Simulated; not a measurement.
# Cd2SeS: reference runs

Reference runs on Cd2SeS: the cell as given.

Program: an electronic-structure code. These are calculated values, not measurements. Logs are shortened: lines on timing, memory, paths and dates and some standing lists are left out, and cuts for length are marked.

### Step 1. The cell of the first run

The cell holds a slab with vacuum, 8 atoms: a = 4.298 Å, b = 4.298 Å, c = 26.325 Å, α = 90.00°, β = 90.00°, γ = 120.00°.

### Step 2. Single point, PBE (the (0 0 1) slab of Cd2SeS, cut from the database cell, not relaxed)

Contents of input.yaml:

```yaml
crystal:
  lattice:
    - [4.2976524075, 0.0, 0.0]
    - [-2.1488262037, 3.7218761616, 0.0]
    - [0.0, 0.0, 26.3254375712]
  atoms:
    - { symbol: Cd, position: [0.33333333, 0.66666666, 0.2848955494] }
    - { symbol: S, position: [0.0, 0.0, 0.3149065828] }
    - { symbol: Cd, position: [0.0, 0.0, 0.4128275019] }
    - { symbol: Se, position: [0.33333333, 0.66666666, 0.4489028735] }
    - { symbol: Cd, position: [0.33333333, 0.66666666, 0.5510971265] }
    - { symbol: S, position: [0.0, 0.0, 0.5811081599] }
    - { symbol: Cd, position: [0.0, 0.0, 0.6790290791] }
    - { symbol: Se, position: [0.33333333, 0.66666666, 0.7151044506] }
hamiltonian:
  xc: pbe
  pseudopotentials: { kind: paw }
kpoints:
  mp_grid: { grid: [7, 7, 1] }
scf:
  occupations: { method: fermi_dirac, width: 0.05 }
output:
  forces: true
  eigenvalues: true
  write_density: true
  write_potential: true
  elf: true
  volumetric_format: npy
efield:
  axis: 3
  dipole_correction: true
  ramp_width: 0.04
```

Potentials or basis: built-in PAW.

Started as:

```
dft run input.yaml --threads 4 --pin off --max-ram 11264MiB --backend cpu --events-out ev --progress --plain --runs-dir out
```

What it wrote:

```text
Warning: RAYON_NUM_THREADS=4 ignored (pool sized by the plan → 4); use --threads N
Engine: dft, aarch64-unknown-linux-gnu
Pseudopotentials: kind: paw
Pseudopotential: Cd, paw, valence charge 20, recommended cutoff 420 eV (normal), Cd.paw
Pseudopotential: S, paw, valence charge 6, recommended cutoff 420 eV (normal), S.paw
Pseudopotential: Se, paw, valence charge 16, recommended cutoff 420 eV (normal), Se.paw
Functional definition: PBE
  parameter kappa = 0.804
  parameter beta = 0.06672455060314922
  exchange = pbe_x(kappa = kappa, mu = beta*pi^2/3)
  correlation = pbe_c(beta = beta)
Crystal: 8 atoms, lattice volume = 421.084 Å³
Basis set: ecut = 420 eV, 8193 PW (Γ), exchange–correlation on 60×60×360 points (8 copies of the dense FFT grid, shifted against one another)
Bands: 75, of which v1, the nominal top of the filled ones, is band 62 counted from 1 (61 counted from 0)
Symmetry: 6 space group operations
Space group: P3m1 (ITA 156), of the structure as read, at distance tolerance 7.5e-5 Å
k-points: 8 of 49 (time reversal used)
Non-local potential: Cd, projectors of the file, l = 0: 3, l = 1: 2, l = 2: 2, l = 3: 1
Non-local potential: S, projectors of the file, l = 0: 2, l = 1: 2, l = 2: 2
Non-local potential: Se, projectors of the file, l = 0: 2, l = 1: 2, l = 2: 3, l = 3: 1
PAW form: soft (Blöchl's): semilocal exchange-correlation on the pseudo side does not see the compensation charge
PAW one-centre angular grid: Cd, 590 points (default); XC on 64 Gauss nodes
PAW one-centre angular grid: S, 110 points (default); XC on 64 Gauss nodes
PAW one-centre angular grid: Se, 590 points (default); XC on 64 Gauss nodes
Initial density: superposition of atomic densities (neutral atoms: chi_scale 0, normalization atom), corrected by the library's trained network
Initial wavefunctions: pseudopotential atomic-orbital guess
Functional: x = pbe(κ = 0.804, μ = 0.2195149727645171), c = pbe(β = 0.06672455060314922)
SCF iter   1: F=—  HF=-45763.649605 eV  |F-HF|=—  |Δ(HF+E_count)|=         —  Δρ=2.87e-3  dr2=1.13e0  ethr=1.77e-3  p=-0.258 e·Å  D=-1.11e-1 V/Å  ΔV_dip=2.92 eV  dr2_dipole=1.11e0  V_vac-E_F(+/−)=6.24/3.32 eV  ⟨swp⟩=8.1  Hψ=2595  notcnv=0  defer=29
efield: sawtooth ramp at fractional position 0.9800 (placed from the atoms, in the widest stretch of the axis that holds none; the zero of the levels goes with the place), width 0.0400; the density the first Hamiltonian is built on has a dipole p = -0.258 e·Å; the dipole correction subtracts the counter field D = -1.11e-1 V/Å, which shifts the + side's vacuum level by +2.92 eV against the − side's; the planar-averaged density in the ramp window peaks in size at 2.3e-5 e/Å³
preconditioner: auto → LDOS  [insulator: Δε(μ)=0.176 eV  Ē_g=10.983 eV  σ=0.050 eV  W_gap=0.52  n_scr=96 (ndim 8)  ℏωp=15.4 eV  f_vac=0.488  D(μ)=2.48/eV (n_scr^D=8)  ε∞_Penn≈3.0  β→1.0]
SCF iter   2: F=—  HF=-45763.602880 eV  |F-HF|=—  |Δ(HF+E_count)|=   4.67e-2  Δρ=1.20e-3  dr2=4.54e-2  ethr=9.10e-4  p=-0.323 e·Å  D=-1.39e-1 V/Å  ΔV_dip=3.65 eV  dr2_dipole=2.84e-2  V_vac-E_F(+/−)=6.68/3.03 eV  ⟨swp⟩=2.1  Hψ=738  notcnv=0  defer=44
SCF iter   3: F=—  HF=-45763.602264 eV  |F-HF|=—  |Δ(HF+E_count)|=   6.16e-4  Δρ=9.91e-4  dr2=1.15e-2  ethr=3.66e-5  p=-0.325 e·Å  D=-1.40e-1 V/Å  ΔV_dip=3.68 eV  dr2_dipole=6.48e-4  V_vac-E_F(+/−)=6.65/2.97 eV  ⟨swp⟩=2.2  Hψ=873  notcnv=0  defer=47
SCF iter   4: F=—  HF=-45763.599982 eV  |F-HF|=—  |Δ(HF+E_count)|=   2.28e-3  Δρ=2.84e-4  dr2=1.22e-3  ethr=9.24e-6  p=-0.327 e·Å  D=-1.40e-1 V/Å  ΔV_dip=3.70 eV  dr2_dipole=2.07e-4  V_vac-E_F(+/−)=6.66/2.96 eV  ⟨swp⟩=2.0  Hψ=1002  notcnv=0  defer=47
SCF iter   5: F=—  HF=-45763.599828 eV  |F-HF|=—  |Δ(HF+E_count)|=   1.53e-4  Δρ=7.20e-5  dr2=6.88e-5  ethr=9.87e-7  p=-0.327 e·Å  D=-1.40e-1 V/Å  ΔV_dip=3.69 eV  dr2_dipole=1.12e-5  V_vac-E_F(+/−)=6.66/2.96 eV  ⟨swp⟩=2.0  Hψ=831  notcnv=0  defer=47
SCF iter   6: F=—  HF=-45763.599342 eV  |F-HF|=—  |Δ(HF+E_count)|=   4.86e-4  Δρ=3.12e-5  dr2=3.15e-5  ethr=5.55e-8  p=-0.327 e·Å  D=-1.40e-1 V/Å  ΔV_dip=3.70 eV  dr2_dipole=1.48e-5  V_vac-E_F(+/−)=6.65/2.96 eV  ⟨swp⟩=2.4  Hψ=837  notcnv=0  defer=47
SCF iter   7: F=—  HF=-45763.599340 eV  |F-HF|=—  |Δ(HF+E_count)|=   1.81e-6  Δρ=1.88e-5  dr2=7.65e-6  ethr=2.54e-8  p=-0.328 e·Å  D=-1.41e-1 V/Å  ΔV_dip=3.71 eV  dr2_dipole=6.45e-7  V_vac-E_F(+/−)=6.66/2.95 eV  ⟨swp⟩=2.0  Hψ=799  notcnv=0  defer=47
SCF iter   8: F=—  HF=-45763.599340 eV  |F-HF|=—  |Δ(HF+E_count)|=   4.75e-7  Δρ=1.03e-5  dr2=1.30e-6  ethr=6.17e-9  p=-0.328 e·Å  D=-1.41e-1 V/Å  ΔV_dip=3.71 eV  dr2_dipole=6.55e-8  V_vac-E_F(+/−)=6.65/2.95 eV  ⟨swp⟩=2.0  Hψ=793  notcnv=0  defer=47
SCF iter   9: F=—  HF=-45763.599339 eV  |F-HF|=—  |Δ(HF+E_count)|=   1.50e-7  Δρ=3.38e-6  dr2=2.97e-7  ethr=1.04e-9  p=-0.328 e·Å  D=-1.41e-1 V/Å  ΔV_dip=3.71 eV  dr2_dipole=3.29e-7  V_vac-E_F(+/−)=6.65/2.94 eV  ⟨swp⟩=2.0  Hψ=823  notcnv=0  defer=47
SCF iter  10: F=-45763.599339 eV  HF=-45763.599339 eV  |F-HF|=6.26e-9  |Δ(HF+E_count)|=   2.27e-8  Δρ=1.48e-6  dr2=1.74e-8  ethr=8.06e-11  p=-0.328 e·Å  D=-1.41e-1 V/Å  ΔV_dip=3.71 eV  dr2_dipole=8.61e-9  V_vac-E_F(+/−)=6.65/2.94 eV  ⟨swp⟩=20.8  Hψ=4707  notcnv=0
SCF 1 converged in 10 iterations: F = -45763.599339 eV  dr2 = 1.74e-8
WARN: The output density's exchange-correlation potential varies sharply where the density is thin. Do not read a vacuum level from v_tot or v_xc, or from such a field of the output density. On a cell that repeats whose density bears no net charge and no dipole along the vacuum's axis use v_es (v_loc + v_h of the components); under efield.dipole_correction with no amplitude use v_es + v_field, which holds any external_charges[].barrier, or the levels of the report's work_function block, which leave it out; under a non-zero efield.amplitude the vacuum is tilted and has no level; on a cell that repeats and bears such a dipole with no correction it is tilted too, and efield.dipole_correction with no amplitude gives each side of its ramp a level where efield: is served; in a cell that repeats whose density bears a net charge (total_charge, or a fill off its count) it is curved and has none; of a slab under crystal.periodic whose density bears no net charge use v_es, which has a level on each side, short of where the two are joined; of another it falls or rises all the way out and has none; of a slab beside external_charges read slab_vacuum_level instead, which it has where they leave it neutral. The grid or the basis barely resolves most such structure, and the values can differ between equally converged runs; as a rule a tighter scf.convergence.dr2_threshold does not remove it. Where the density itself ripples (under the LDA too) a higher basis.ecutwfc lessens it. The files hold the spikes' plane waves up to the density's cutoff. Files: v_tot_of_output_density and the like, and their columns of v_z.tsv (output.write_potential); v_xc_of_output_density and the like, and their columns of v_comp_z.tsv (output.write_potential_components). Measured: with its Gaussian average of σ = 0.25 Å subtracted twice, the exchange-correlation potential is over 0.1 eV at 93 of the grid points where the equally averaged density (valence and model cores) is under 1e-3 e/Å³, and 0.228 eV at the most among them, at an averaged density of 3.2e-8 e/Å³. The input density's (outcome.potential() and, of a run that writes arrays, v_tot and v_xc) is over 0.1 eV, so measured, at 1 points of its own thin density, 0.107 eV at the most. See output.write_potential in the manual, Limitations
SCF converged after 10 iterations
Free energy (F): -45763.599339 eV
Harris-Foulkes:  -45763.599339 eV  (|F-HF|=6.26e-9)
Internal energy: -45763.573608 eV  (E = F + TS)
E sigma→0 (E₀):  -45763.586474 eV
Entropy (-TS):   -0.025731 eV (-3.216 meV/atom)
Fermi energy:    1.566582 eV
Dipole field:    D = -0.141140 V/Å  (p = -0.328441 e·Å, saw-weighted, corrected)
Work function:   Φ+ = 6.6555 eV   Φ− = 2.9399 eV
Levels:          The Fermi level and band energies are counted from a zero that moves with the ramp; work functions are not
--- Per-component energies (eV) ---
  E_band       = -3564.653458
  E_kinetic    = 2464.544400
  E_local      = -108586.153882  (includes V_loc(G=0)·N_el)
  E_nonlocal   = -999.865000
  E_hartree    = 53270.883836
  E_xc         = -1105.891903
  E_vxc        = -1252.536184  (∫ρ·V_xc dr)
  E_paw        = -21357.396021  (= ΣΔE_a)
  E_vpaw       = -1734.504174  (= ΣTr[D̂ρ^β])
  E_aug_tail   = -0.001146  (compensation charges beyond the density's cutoff)
  E_efield     = 0.023178  (sawtooth field / dipole correction)
  E_vefield    = 2.116640  (∫n·V_field dr)
  E_ewald      = 30550.282929
  E_smearing   = -0.025731  (= −TS)
  E_closure    = 0.000000  (closes the sum)
  Σ components = -45763.599339   (vs F -45763.599339, Δ=0.00e0)
--- Forces (eV/Å), atoms counted from 1 ---
  atom   1  Cd     0.00000000    -0.00000000     0.61198166
  atom   2  S     -0.00000000     0.00000000    -0.92904733
  atom   3  Cd     0.00000000     0.00000000     0.48216777
  atom   4  Se    -0.00000000    -0.00000000    -0.41578638
  atom   5  Cd     0.00000000    -0.00000000     0.55569278
  atom   6  S      0.00000000     0.00000000    -0.57831000
  atom   7  Cd     0.00000000     0.00000000     0.24577424
  atom   8  Se    -0.00000000    -0.00000000     0.02752335
  max |Σ_I F_I| component: 3.91e-6 eV/Å
--- Band table (eV; the first three rows and the last of 8) ---
  k-point 0: bands = ["-101.8176", "-100.9478", "-100.2339", "-99.6306", "-62.9515", "-62.8510", "-62.8510", "-62.0323", "-62.0089", "-62.0089", "-61.3286", "-61.2915", "-61.2915", "-60.6996", "-60.6996", "-60.6880", "-45.7819", "-45.7819", "-45.7775", "-45.7764", "-45.7764", "-44.6130", "-44.6130", "-44.5180", "-44.5180", "-44.4867", "-12.1913", "-11.4498", "-10.5758", "-9.9348", "-7.9841", "-7.9841", "-7.7895", "-7.7070", "-7.7070", "-7.1377", "-7.1377", "-6.9927", "-6.8722", "-6.8722", "-6.4322", "-6.4322", "-6.2620", "-6.1464", "-6.1464", "-5.8166", "-5.8166", "-5.5685", "-5.5266", "-5.5266", "-3.3742", "-2.0274", "-0.9023", "-0.9023", "-0.8349", "0.4205", "0.4205", "0.5429", "0.7857", "0.7857", "1.3560", "1.9061", "1.9061", "2.6820", "3.1466", "3.4982", "4.2006", "4.8370", "6.1861", "6.1861", "6.4580", "6.7448", "7.0788", "7.0788", "7.6145"]
  k-point 1: bands = ["-101.8176", "-100.9478", "-100.2339", "-99.6306", "-62.9515", "-62.8510", "-62.8510", "-62.0323", "-62.0089", "-62.0089", "-61.3286", "-61.2916", "-61.2915", "-60.6996", "-60.6996", "-60.6880", "-45.7819", "-45.7819", "-45.7775", "-45.7764", "-45.7764", "-44.6130", "-44.6130", "-44.5180", "-44.5180", "-44.4867", "-12.1487", "-11.4052", "-10.5340", "-9.8918", "-7.9585", "-7.9531", "-7.7715", "-7.7058", "-7.7033", "-7.1149", "-7.1074", "-6.9737", "-6.8692", "-6.8683", "-6.4055", "-6.4033", "-6.2415", "-6.1440", "-6.1436", "-5.7925", "-5.7795", "-5.5738", "-5.5247", "-5.4976", "-3.2972", "-2.1291", "-1.5935", "-1.0765", "-0.8275", "-0.3229", "0.0136", "0.2212", "0.6235", "0.9662", "1.2869", "1.4388", "1.7205", "3.2964", "3.5348", "4.0913", "4.9288", "4.9900", "5.6319", "6.3798", "6.5201", "6.5955", "7.0293", "7.3754", "7.4101"]
  k-point 2: bands = ["-101.8176", "-100.9478", "-100.2339", "-99.6306", "-62.9515", "-62.8511", "-62.8510", "-62.0322", "-62.0090", "-62.0089", "-61.3286", "-61.2916", "-61.2915", "-60.6997", "-60.6996", "-60.6880", "-45.7819", "-45.7819", "-45.7775", "-45.7764", "-45.7764", "-44.6130", "-44.6130", "-44.5180", "-44.5180", "-44.4866", "-12.0532", "-11.3043", "-10.4402", "-9.7945", "-7.9069", "-7.8807", "-7.7509", "-7.6862", "-7.6533", "-7.0698", "-7.0384", "-6.9283", "-6.8537", "-6.8258", "-6.3506", "-6.3298", "-6.2072", "-6.1308", "-6.0961", "-5.7427", "-5.6827", "-5.5727", "-5.5138", "-5.4089", "-3.3107", "-2.8856", "-1.9763", "-1.5473", "-1.4373", "-1.1740", "-0.5363", "-0.1774", "0.2703", "0.2798", "1.3429", "1.3492", "1.6725", "3.6283", "4.1267", "4.5751", "5.1711", "5.4608", "5.6721", "6.2254", "6.6160", "7.0196", "7.0854", "7.2782", "7.7194"]
  k-point 7: bands = ["-101.8176", "-100.9478", "-100.2339", "-99.6306", "-62.9515", "-62.8512", "-62.8511", "-62.0322", "-62.0091", "-62.0090", "-61.3286", "-61.2917", "-61.2916", "-60.6998", "-60.6997", "-60.6880", "-45.7819", "-45.7819", "-45.7775", "-45.7764", "-45.7764", "-44.6130", "-44.6130", "-44.5180", "-44.5180", "-44.4866", "-11.9481", "-11.1913", "-10.3372", "-9.6866", "-7.8815", "-7.7902", "-7.7477", "-7.6852", "-7.4705", "-7.0568", "-6.9340", "-6.8791", "-6.8359", "-6.6714", "-6.3222", "-6.2135", "-6.1662", "-6.1230", "-5.9509", "-5.7172", "-5.5802", "-5.5380", "-5.4479", "-5.2047", "-3.8028", "-3.2142", "-2.5509", "-2.4673", "-1.7954", "-1.5253", "-1.3920", "-0.8206", "-0.5171", "0.0761", "0.1839", "1.3718", "2.2328", "4.4548", "4.8573", "5.1117", "5.7742", "6.0194", "6.1798", "6.4567", "6.9335", "7.0265", "7.4814", "7.6343", "7.7620"]
```

Wall time 8.5 s (4 threads of Arm Neoverse V2, shared host); peak memory 1 GiB.

What came out:

- Free energy: -45763.5993 eV
- Largest force: 0.929 eV/Å
- Band gap on the k mesh: none (metal or under the smearing width)
- Work function of the upper face: 6.66 eV
- Work function of the lower face: 2.94 eV
- Dipole across the slab: -0.328 e·Å

Forces in eV/Å, atoms in the order of the input:
```
Cd   0.000  0.000  0.612
S    0.000  0.000 -0.929
Cd   0.000  0.000  0.482
Se   0.000  0.000 -0.416
Cd   0.000  0.000  0.556
S    0.000  0.000 -0.578
Cd   0.000  0.000  0.246
Se   0.000  0.000  0.028
```
